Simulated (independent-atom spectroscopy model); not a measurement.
# Ba₄NaB₃N₆: X-ray fluorescence

Material: Ba₄NaB₃N₆, density 4.611 g/cm³ (from a cell in the Crystallography Open Database). Calculated with the Sherman equation for a thick sample under monochromatic light: primary fluorescence only, ideal detector. Only a fixed set of main lines is modelled (Kα, Kβ; from Sc Lℓ, Lη, Lα, Lβ1-4,6,15, Lγ1-3; from Gd Mα and Mβ, which are rough), and Siegbahn partners within 80 eV are merged at their weighted mean. Lines under 1 keV or 0.3 % are left out.

Input settings:

```yaml
task: "xrf"
elements: ["Ba", "Na", "B", "N"]
counts: [4, 1, 3, 6]
density: 4.611   # g/cm^3
photon_energy: 17.479   # keV
incidence_angle: 45   # deg
take_off_angle: 45   # deg
```

Conditions: 17.479 keV photons, incidence 45°, take-off 45° from the surface.

```
energy (keV)  assignment  relative intensity  depth (μm)
       3.954       Ba Lℓ                 2.9         3.8
       4.331       Ba Lη                 1.5         4.7
       4.465    Ba Lα1,2               100.0         5.1
       4.827      Ba Lβ1                69.9         6.1
       4.897    Ba Lβ3,4                42.1         6.2
       4.994      Ba Lβ6                 1.1         6.5
       5.157   Ba Lβ2,15                21.7         7.0
       5.531      Ba Lγ1                 6.1         3.3
       5.804    Ba Lγ2,3                 4.2         2.8
```

The depth is the 1/e sampling depth of each line in this geometry.

No peak is listed for Na, B, N: its lines are not excited, lie outside the range or fall under the cut.
